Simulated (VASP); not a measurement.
# k-point mesh for one kind of calculation, how far the need varies

VASP 6.6.1, self-consistent run. Wanted: energy within 10 meV/atom.

Each entry is the loosest tested value from which on all tighter ones lie within half of the tolerance of the tightest run of that material's series.

| Material | Functional | k mesh (largest spacing, 1/Å) |
|---|---|---|
| Ag (I4/mmm) | LAK | 18 × 18 × 18 (0.15) |
| Sn (I4/mmm) | PBE | 12 × 12 × 12 (0.20) |
| Os (P-3m1) | PBEsol | 13 × 13 × 7 (0.21) |
| Nb (I4/mmm) | PBE+D3(BJ) | 13 × 13 × 13 (0.21) |
| GeS (Pm) | r2SCAN | 2 × 4 × 3 (0.48) |
| CsBr (P4mm) | RPBE | 3 × 3 × 3 (0.49) |
| LiTaO₃ (R3) | revPBE | 3 × 3 × 3 (0.49) |
| SnO₂ (R3m) | PBE+TS | 4 × 4 × 4 (0.57) |

The spacing is the largest over the three reciprocal axes, with the factor 2π.

Timing: 8 timed runs behind this took 5.7 to 91 min of wall time each (median 37 min), on 1 to 8 MPI ranks of various AMD EPYC and Intel Xeon processors. The hosts were shared with other jobs, which can slow a run.
